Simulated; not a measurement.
Single points with PBE, PAW, spin-restricted, at the geometries given.

Problem. Which of them gave these results: gap on the mesh 3.51 eV, pressure 0.6 GPa, largest force 0.27 eV/Å, largest positive Bader charge +2.09 e?
A.
ZrSe2 (420 eV, 10×10×6 mesh on the cell that ran, as a rule the primitive one, fermi-dirac 0.1 eV)
Space group P-3m1 (No. 164). a = 3.856 Å, b = 3.856 Å, c = 6.214 Å, α = 90.00°, β = 90.00°, γ = 120.00°
| atom | site | symmetry | x | y | z |
| --- | --- | --- | --- | --- | --- |
| Zr | 1a | -3m. | 0.0000 | 0.0000 | 0.0000 |
| Se | 2d | 3m. | 0.6667 | 0.3333 | 0.2492 |
B.
LaGaO3 (420 eV, 6×6×6 mesh on the cell that ran, as a rule the primitive one, fermi-dirac 0.0919 eV)
```cif
data_structure
_symmetry_space_group_name_H-M 'R-3c:H'
_symmetry_Int_Tables_number 167
_cell_length_a 5.5627
_cell_length_b 5.5627
_cell_length_c 13.4808
_cell_angle_alpha 90.000
_cell_angle_beta 90.000
_cell_angle_gamma 120.000
_cell_volume 361.26
loop_
_atom_site_label
_atom_site_type_symbol
_atom_site_symmetry_multiplicity
_atom_site_Wyckoff_symbol
_atom_site_fract_x
_atom_site_fract_y
_atom_site_fract_z
_atom_site_occupancy
Ga1 Ga 6 b 0.00000 0.00000 0.00000 1
O1 O 18 e 0.55480 0.00000 0.25000 1
La1 La 6 a 0.33333 0.66667 0.91667 1
```
C.
LuBi2BrO4 (420 eV, 7×7×3 mesh on the cell that ran, as a rule the primitive one, fermi-dirac 0.1 eV)
Space group P4/mmm (No. 123). a = 3.850 Å, b = 3.850 Å, c = 8.917 Å, α = 90.00°, β = 90.00°, γ = 90.00°
```
atom  site  symmetry       x       y       z
  Br    1b     4/mmm  0.0000  0.0000  0.5000
  Lu    1a     4/mmm  0.0000  0.0000  0.0000
   O    4i      2mm.  0.5000  0.0000  0.8480
  Bi    2h       4mm  0.5000  0.5000  0.7193
```

Solution. B. The others gave ZrSe2: gap 0.42 eV, -0.6 GPa; LuBi2BrO4: gap 1.29 eV, 3.3 GPa.

Origins: ZrSe2, a known structure type with other elements, at an estimated volume; LaGaO3, a database entry at a rescaled volume; LuBi2BrO4, a known structure type with other elements, at an estimated volume. Caveats for one or more cells: no spin-orbit coupling, which can shift this gap by tenths of an eV.

Cost: 3 timed runs behind this (inputs of 3 to 10 atoms) took 32 s to 1.7 min of wall time each, on one thread (processor not recorded). The program was a development build.
